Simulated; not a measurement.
CuI (Marshite):

```xyz
2
Lattice="0.0000 3.0315 3.0315 3.0315 0.0000 3.0315 3.0315 3.0315 0.0000" Properties=species:S:1:pos:R:3 pbc="T T T"
I     0.0000    0.0000    0.0000
Cu    4.5473    4.5473    4.5473
```

- Program: an electronic-structure code
- Task: relaxation of cell and atoms
- Functional: RPBE
- Dispersion: D3(BJ)
- Potentials or basis: all-electron LAPW, scalar-relativistic
- Basis error allowed: 0.001 eV/atom
- k mesh: 8 × 8 × 8
- Occupations: fermi-dirac, width 0.05 eV
- Spin: no spin polarisation

At the start: volume 27.86 Å³/atom.

**Question.** Where does the relaxation end?

**Answer.** Over 5 steps the energy falls by 107.6 meV/atom and the volume is 23.64 Å³/atom (-15.1 %); space group F-43m (No. 216, to 0.05 Å).

The path:
| step | energy change (eV) | largest force (eV/Å) | volume (Å³) |
| --- | --- | --- | --- |
| 1 | 0.0000 | 0.0000 | 55.72 |
| 2 | -0.2132 | 0.0000 | 47.96 |
| 3 | -0.2148 | 0.0000 | 47.01 |
| 4 | -0.2151 | 0.0000 | 47.28 |
| 5 | -0.2151 | 0.0000 | 47.28 |

Final structure:
```yaml
crystal:
  lattice:
    - [0.00000, 2.87004, 2.87004]
    - [2.87004, 0.00000, 2.87004]
    - [2.87004, 2.87004, 0.00000]
  atoms:
    - { symbol: I, position: [0.00000, 0.00000, 0.00000] }
    - { symbol: Cu, position: [0.75000, 0.75000, 0.75000] }
```

Caveat: the volume moved by over 15 %; the volume moved by -15 % from the deposited cell, more than functionals usually miss.

Cost: the RPBE+D3(BJ) cell relaxation behind this (2 atoms in its input) needed 66 s of wall time on one thread of Arm Neoverse V1, with a peak memory of 0.33 GiB. Command: `dft run input.yaml --threads 1 --pin off --max-ram 3072MiB --backend cpu --events-out ev --progress --plain --runs-dir out`. The host was shared with other jobs. The program was a development build.
